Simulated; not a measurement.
The cell comes from COD entry 9009165, which wasn't checked; take it as a given geometry.

CaHCl: DFT, PBE, all-electron PAW with datasets made for the crystal, scalar-relativistic.

Command: `dft run input.yaml --threads 2 --pin off --max-ram 6144MiB --backend cpu --events-out ev --progress --plain --runs-dir out` The run took 14 s on 2 threads of Arm Neoverse V1, on a shared host.

```yaml
crystal:
  lattice:
    - [3.851, 0.0, 0.0]
    - [0.0, 3.851, 0.0]
    - [0.0, 0.0, 6.861]
  atoms:
    - { symbol: Ca, position: [0.0, 0.5, 0.146] }
    - { symbol: Ca, position: [0.5, 0.0, 0.854] }
    - { symbol: H, position: [0.0, 0.0, 0.0] }
    - { symbol: H, position: [0.5, 0.5, 0.0] }
    - { symbol: Cl, position: [0.0, 0.5, 0.695] }
    - { symbol: Cl, position: [0.5, 0.0, 0.305] }
kpoints:
  mp_grid: { grid: [7, 7, 4] }
  band_path:
    path:
      - [0.0, 0.0, 0.0]
      - [0.0, 0.5, 0.0]
      - [0.5, 0.5, 0.0]
      - [0.0, 0.0, 0.0]
      - [0.0, 0.0, 0.5]
      - [0.0, 0.5, 0.5]
      - [0.5, 0.5, 0.5]
      - [0.0, 0.0, 0.5]
      - [0.0, 0.5, 0.0]
    npoints: 8
scf:
  occupations: { method: fermi_dirac, width: 0.02 }
hamiltonian:
  xc: pbe
  pseudopotentials: { kind: all_electron, datasets: crystal }
output:
  forces: true
  stress: true
  eigenvalues: true
  efg: { contact_densities: true }
```

Output:

```
hamiltonian.pseudopotentials.datasets: crystal makes datasets for this crystal and solves the spheres of its atoms anew in each pass: cutoff 240.0 eV, the density's 960.0 eV; for an error of 0.50 meV an atom under PBE, 3.0 meV for the cell; an energy difference from a run of another recipe may be off by several times the error for the cell, under r2SCAN by more, where some 0.1 meV an atom stays at smaller errors; H in spheres of 0.794 Å, 1 of its electrons in bands; Cl in spheres of 1.376 Å, 7 of its electrons in bands; Ca in spheres of 1.376 Å, 10 of its electrons in bands
Engine: dft
Pseudopotentials: kind: all_electron
Pseudopotential: Ca, paw, valence charge 10, recommended cutoff 240 eV (normal), Koelling and Harmon's equation, gaussian nucleus
Pseudopotential: H, paw, valence charge 1, recommended cutoff 240 eV (normal), Koelling and Harmon's equation, gaussian nucleus
Pseudopotential: Cl, paw, valence charge 7, recommended cutoff 240 eV (normal), Koelling and Harmon's equation, gaussian nucleus
Functional definition: PBE
  parameter kappa = 0.804
  parameter beta = 0.06672455060314922
  exchange = pbe_x(kappa = kappa, mu = beta*pi^2/3)
  correlation = pbe_c(beta = beta)
Crystal: 6 atoms, lattice volume = 101.750 Å³
Basis set: ecut = 240 eV, 837 PW (Γ), exchange–correlation on 40×40×72 points (8 copies of the dense FFT grid, shifted against one another)
Bands: 24, of which v1, the nominal top of the filled ones, is band 18 counted from 1 (17 counted from 0)
Symmetry: 16 space group operations
Space group: P4/nmm (ITA 129), of the structure as read, at distance tolerance 4.7e-5 Å
k-points: 30 of 196
Non-local potential: Ca, projectors of the file, l = 0: 2, l = 1: 2, l = 2: 2
Non-local potential: H, projectors of the file, l = 0: 1, l = 1: 1
Non-local potential: Cl, projectors of the file, l = 0: 1, l = 1: 1
PAW form: soft (Blöchl's): semilocal exchange-correlation on the pseudo side does not see the compensation charge
PAW one-centre angular grid: Ca, 110 points (default); XC on its mesh's 1969 points in the sphere
PAW one-centre angular grid: H, 110 points (default); XC on its mesh's 2083 points in the sphere
PAW one-centre angular grid: Cl, 110 points (default); XC on its mesh's 1981 points in the sphere
Initial density: superposition of atomic densities (neutral atoms: chi_scale 0, normalization atom)
Initial wavefunctions: pseudopotential atomic-orbital guess
Functional: x = pbe(κ = 0.804, μ = 0.2195149727645171), c = pbe(β = 0.06672455060314922)
iter 1 solved again at ethr=1.34e-2 eV; its pass at ethr=1.00e-1 eV (dr2=4.84e0 eV) is discarded
SCF iter   1: F=—  HF=-62186.848815 eV  |F-HF|=—  |Δ(HF+E_count)|=         —  Δρ=5.49e-2  dr2=5.02e0  ethr=1.34e-2  ⟨swp⟩=3.1  Hψ=4099  notcnv=0
preconditioner: auto → none  [insulator: Δε(μ)=4.420 eV  Ē_g=15.739 eV  σ=0.020 eV  W_gap=1.00  n_scr=16 (ndim 8)  ℏωp=20.8 eV  f_vac=0.000  D(μ)=0.00/eV (n_scr^D=0)  ε∞_Penn≈2.8]
SCF iter   2: F=—  HF=-62185.464539 eV  |F-HF|=—  |Δ(HF+E_count)|=    1.38e0  Δρ=2.08e-2  dr2=7.34e-1  ethr=1.34e-2  ⟨swp⟩=4.6  Hψ=2043  notcnv=0
SCF iter   3: F=—  HF=-62185.312022 eV  |F-HF|=—  |Δ(HF+E_count)|=   1.53e-1  Δρ=7.75e-3  dr2=1.02e-1  ethr=2.04e-3  ⟨swp⟩=4.7  Hψ=2219  notcnv=0  defer=5
iter 4 solved again at ethr=9.76e-6 eV; its pass at ethr=2.82e-4 eV (dr2=3.51e-3 eV) is discarded
SCF iter   4: F=—  HF=-62185.308775 eV  |F-HF|=—  |Δ(HF+E_count)|=   3.25e-3  Δρ=2.12e-3  dr2=3.94e-3  ethr=9.76e-6  ⟨swp⟩=4.3  Hψ=3961  notcnv=0  defer=9
SCF iter   5: F=—  HF=-62185.311636 eV  |F-HF|=—  |Δ(HF+E_count)|=   2.86e-3  Δρ=9.58e-4  dr2=5.58e-4  ethr=9.76e-6  ⟨swp⟩=4.0  Hψ=1727  notcnv=0  defer=2
SCF iter   6: F=—  HF=-62185.312482 eV  |F-HF|=—  |Δ(HF+E_count)|=   8.46e-4  Δρ=1.36e-4  dr2=1.56e-5  ethr=1.55e-6  ⟨swp⟩=3.6  Hψ=1735  notcnv=0  defer=2
SCF iter   7: F=—  HF=-62185.312192 eV  |F-HF|=—  |Δ(HF+E_count)|=   2.90e-4  Δρ=4.49e-5  dr2=1.98e-6  ethr=4.34e-8  ⟨swp⟩=4.1  Hψ=2272  notcnv=0  defer=2
SCF iter   8: F=—  HF=-62185.312192 eV  |F-HF|=—  |Δ(HF+E_count)|=   2.31e-8  Δρ=2.48e-5  dr2=7.78e-7  ethr=5.50e-9  ⟨swp⟩=3.1  Hψ=1765  notcnv=0
SCF iter   9: F=-62185.312191 eV  HF=-62185.312191 eV  |F-HF|=2.88e-8  |Δ(HF+E_count)|=   6.94e-8  Δρ=5.52e-6  dr2=3.36e-8  ethr=2.16e-9  ⟨swp⟩=3.0  Hψ=1555  notcnv=0
SCF 1 converged in 9 iterations: F = -62185.312175 eV  dr2 = 3.36e-8
  Residual-converged pass: ⟨swp⟩=4.1  Hψ=2162  notcnv=0  max |occ|·‖R‖ = 6.2e-6 eV (tolerance 6.7e-6 eV)  dr2=3.71e-8  dr2_onsite=2.08e-8  max |Δocc| = 0.0e0
  greatest PAW one-centre occupation: 0.995 electrons in one spin orbital (limit 2), on the Ca atom at site 1 (counted from 0), in its partial waves of l = 0
NSCF: frozen V_eff on 65 k-points
SCF converged after 9 iterations
Free energy (F): -62185.312175 eV
Harris-Foulkes:  -62185.312175 eV  (|F-HF|=2.88e-8)
Internal energy: -62185.312175 eV  (E = F + TS)
E sigma→0 (E₀):  -62185.312175 eV
Past the cutoff: the bands carry plane waves up to 1.75 times it, of which those up to 1.5 times it add -0.000161 eV an atom, each by itself; the spheres take 0.000117 eV an atom off the energy for waves past 1.75 times it
By the cutoff:   a pressure is off by up to 0.005 GPa (1.2 times the spheres' own share and the shells' term, over an atom's volume, and 0.004 GPa: a bound that held against runs at twice the plane waves)
Past the cutoffs: a stress includes 0.0012 GPa for waves and charges beyond them, in addition to the slope of what the spheres take
In the spheres:  the bands' charges fall short by 5.2e-7 e at most (sound up to 1e-3)
Fermi energy:    7.514943 eV
--- Per-component energies (eV) ---
  The terms above E_closure are by the made datasets' own strengths, without shells solved beside the bands.
--- Forces (eV/Å), atoms counted from 1 ---
  atom   1  Ca    -0.00000000     0.00000000     1.14328739
  atom   2  Ca     0.00000000     0.00000000    -1.14328739
  atom   3  H     -0.00000000     0.00000000     0.00000000
  atom   4  H      0.00000000     0.00000000    -0.00000000
  atom   5  Cl     0.00000000     0.00000000    -0.42507664
  atom   6  Cl    -0.00000000     0.00000000     0.42507664
  max |Σ_I F_I| component: 2.22e-16 eV/Å
--- Stress (GPa, compression-positive) ---
        3.104317       0.000000       0.000000
        0.000000       3.104317      -0.000000
        0.000000      -0.000000       5.816786
  P = ⅓ Tr σ = 4.0085 GPa (40.085 kbar)
--- PAW observables at the nuclei: V_zz in 10²¹ V/m², potentials from the cell's mean, atoms counted from 1 ---
  atom   1  Ca V_zz =    +2.534105   η = 0.0000   by run symmetry: allowed
            electrostatic potential = -2212.888757 V   contact ρ = 41297.768356 e/Å³
  atom   2  Ca V_zz =    +2.534105   η = 0.0000   by run symmetry: allowed
            electrostatic potential = -2212.888757 V   contact ρ = 41297.768356 e/Å³
  atom   3  H  V_zz =    -0.160578   η = 0.0000   by run symmetry: allowed
            electrostatic potential = -43.050325 V   contact ρ = 3.085646 e/Å³
  atom   4  H  V_zz =    -0.160578   η = 0.0000   by run symmetry: allowed
            electrostatic potential = -43.050325 V   contact ρ = 3.085646 e/Å³
  atom   5  Cl V_zz =    -1.306273   η = 0.0000   by run symmetry: allowed
            electrostatic potential = -1775.060206 V   contact ρ = 24119.055141 e/Å³
  atom   6  Cl V_zz =    -1.306273   η = 0.0000   by run symmetry: allowed
            electrostatic potential = -1775.060206 V   contact ρ = 24119.055141 e/Å³
--- Band table (eV; the first three rows and the last of 30) ---
  k-point 0: bands = ["-33.5079", "-33.4431", "-14.6791", "-14.5363", "-14.5363", "-14.4935", "-14.3769", "-14.3769", "-8.8573", "-8.5454", "1.0303", "3.2542", "3.3687", "3.3687", "3.6409", "3.6409", "3.9743", "4.4359", "9.8550", "10.3025", "10.3025"]
  k-point 1: bands = ["-33.5079", "-33.4432", "-14.6775", "-14.5361", "-14.5361", "-14.4965", "-14.3771", "-14.3771", "-8.8185", "-8.5799", "1.1328", "2.7207", "3.3426", "3.3426", "3.6670", "3.6670", "3.9778", "4.9645", "9.7660", "10.3302", "10.3302"]
  k-point 2: bands = ["-33.5078", "-33.4432", "-14.6758", "-14.5360", "-14.5360", "-14.4995", "-14.3772", "-14.3772", "-8.7613", "-8.6329", "1.2849", "2.2949", "3.3202", "3.3202", "3.6894", "3.6894", "3.9813", "5.3450", "9.6849", "10.1634", "10.3586"]
  k-point 29: bands = ["-33.4630", "-33.4598", "-14.7116", "-14.7028", "-14.5591", "-14.5389", "-14.4299", "-14.4254", "-8.4748", "-8.4671", "2.1726", "2.2452", "2.3274", "2.5026", "3.0122", "3.0305", "4.3525", "4.3856", "10.7079", "10.7663", "11.7626"]
```
